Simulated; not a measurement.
Method: DFT PBE, scalar-relativistic, plane waves, PAW.

Cutoff 420 eV; k points 6×6×4 on the computed 6-atom cell (Γ-centred); Gaussian smearing, width 0.02 eV; no spin polarisation.

Structure with the computed forces (eV/Å) in the last three columns:

```xyz
6
Lattice="3.2458 -4.1169 0.0000 3.2569 4.1258 0.0000 0.0000 0.0000 6.7712" Properties=species:S:1:pos:R:3:forces:R:3 pbc="T T T" pressure_GPa=-1.64
K     3.4401   -1.1456    1.6423   -0.2120    0.0380   -0.0140
K     3.0626    1.1545    5.0279    0.2120   -0.0380   -0.0140
S     3.2996    2.4181    1.8114    0.1470    0.6830   -1.0480
S     3.2031   -2.4092    5.1970   -0.1470   -0.6830   -1.0480
Au    0.0409   -0.0235   -0.0682   -0.0630   -0.6470    1.0610
Au   -0.0409    0.0235    3.3174    0.0630    0.6470    1.0610
```

Stress tensor (GPa, compression positive):

```
-0.23 -0.15  0.00
-0.15 -2.18  0.00
 0.00  0.00 -2.52
```

Spin–orbit coupling is left out, which can shift energies with elements as heavy as these.

Run time: the PBE single point behind this (6 atoms in its input) needed 32 s on one thread (processor not recorded). The program was a development build.
